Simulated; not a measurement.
# ZrAl3 (I4/mmm): breakdown of dispersion, smearing and cutoff terms, by script

A script is to give a breakdown of dispersion, smearing and cutoff terms; the system is ZrAl3 (I4/mmm).

Computed with an electronic-structure code, driven from Python. The levels of theory stand in the script.

**1. Starting point**

It takes space group I4/mmm (No. 139, tetragonal). Conventional cell: a = 3.945 Å, b = 3.945 Å, c = 8.962 Å, α = 90.00°, β = 90.00°, γ = 90.00°. Zr (site symmetry 4/mmm) has 12 Al at 2.79 to 2.98 Å as nearest neighbours. Al (site symmetry 4/mmm) has 4 Zr at 2.79 Å and 8 Al at 2.98 Å as nearest neighbours. Around Al (site symmetry -4m2) lie 8 Al at 2.79 to 2.98 Å and 4 Zr at 2.98 Å.

The script holds or builds the structure itself.

**2. The code**

Input file terms_zral3.py:

```python
# -*- coding: utf-8 -*-
"""Dispersion, smearing and cutoff parts of the energy of ZrAl3."""

import warnings

import dft as az

warnings.simplefilter("ignore", az.DeckWarning)

lattice = az.Lattice.of(
    [-1.97225, 1.97225, 4.48094],
    [1.97225, -1.97225, 4.48094],
    [1.97225, 1.97225, -4.48094],
)
sites = [
    ("Zr", [0.0, 0.0, 0.0]),
    ("Al", [0.5, 0.5, 0.0]),
    ("Al", [0.75, 0.25, 0.5]),
    ("Al", [0.25, 0.75, 0.5]),
]
crystal = az.Crystal(lattice=lattice)
for symbol, position in sites:
    crystal = crystal.atom(symbol, position)

calc = (
    crystal.calculation()
    .kpoints(mesh=(8, 8, 8))
    .occupations(az.OccupationsMethod.FERMI_DIRAC, width=0.15)
)
with_term = calc.functional("pbesol", dispersion="d3bjatm").basis(420).cutoff_correction(570).run(threads=1, pin="off").report
without = calc.functional("pbesol").basis(420).run(threads=1, pin="off").report
finer = calc.functional("pbesol").basis(570).run(threads=1, pin="off").report
removed = az.free_energy_without(with_term, az.EnergyTerm.DISPERSION)
print(f"dispersion term            {with_term['components']['e_disp']:.5f} eV")
print(f"F less dispersion          {removed:.5f} eV, run without it {without['free_energy_ev']:.5f} eV")
print(f"F less smearing term       {az.free_energy_without(without, az.EnergyTerm.SMEARING):.5f} eV")
print(f"estimated gain to 570 eV   {with_term['cutoff_correction']['energy_ev']:.5f} eV, found {finer['free_energy_ev'] - without['free_energy_ev']:.5f} eV")
```

**3. The input behind the calls**

The engine receives this input (first run):

```yaml
crystal:
  lattice:
    - [-1.97225, 1.97225, 4.48094]
    - [1.97225, -1.97225, 4.48094]
    - [1.97225, 1.97225, -4.48094]
  atoms:
    - { symbol: Zr, position: [0.0, 0.0, 0.0] }
    - { symbol: Al, position: [0.5, 0.5, 0.0] }
    - { symbol: Al, position: [0.75, 0.25, 0.5] }
    - { symbol: Al, position: [0.25, 0.75, 0.5] }
basis:
  ecutwfc: 420.0
kpoints:
  mp_grid:
    grid: [8, 8, 8]
hamiltonian:
  xc: pbesol
  dispersion: d3bjatm
scf:
  occupations:
    method: fermi_dirac
    width: 0.15
output:
  cutoff_correction: 570.0
```

**4. The run**

On the command line:

```bash
python terms_zral3.py
```

Log:

```text
dispersion term            -1.48880 eV
F less dispersion          -5704.22084 eV, run without it -5704.22084 eV
F less smearing term       -5704.11396 eV
estimated gain to 570 eV   -0.00144 eV, found -0.00145 eV
```

Wall time 10 s (1 thread of Arm Neoverse V2, shared host); peak memory 0.47 GiB.

**5. What changed from run to run**

The engine's inputs for the other runs:

Run 2, against run 1:

```diff
@@ -18 +17,0 @@
-  dispersion: d3bjatm
@@ -23,2 +21,0 @@
-output:
-  cutoff_correction: 570.0
```

Run 3, against run 1:

```diff
@@ -12 +12 @@
-  ecutwfc: 420.0
+  ecutwfc: 570.0
@@ -18 +17,0 @@
-  dispersion: d3bjatm
@@ -23,2 +21,0 @@
-output:
-  cutoff_correction: 570.0
```

**6. Run by run**

From the records of these 3 runs:

```csv
run,cutoff (eV),dispersion,energy (eV/atom),SCF cycles,CPU time (s)
1,420,d3bjatm,-1426.4274,6,3.6
2,420,not set,-1426.0552,6,2.7
3,570,not set,-1426.0556,6,3.4
```

Energies are free energies F = E - TS of the smeared occupations. 

**7. Summary of results**

| quantity | value |
| --- | --- |
| dispersion term | -1.48880 eV |
| runs compared | 3 |

All 3 runs converged. Caveats:
- For a metal this k-point mesh is coarse: on a finer one energies can move by several to tens of meV an atom and pressures by half a GPa or more, differences at one mesh by less.
- The smearing is wide enough that free energy and stress hold a thermal part of the electrons.
- This cell is a computed structure, which may not be the phase found in nature.
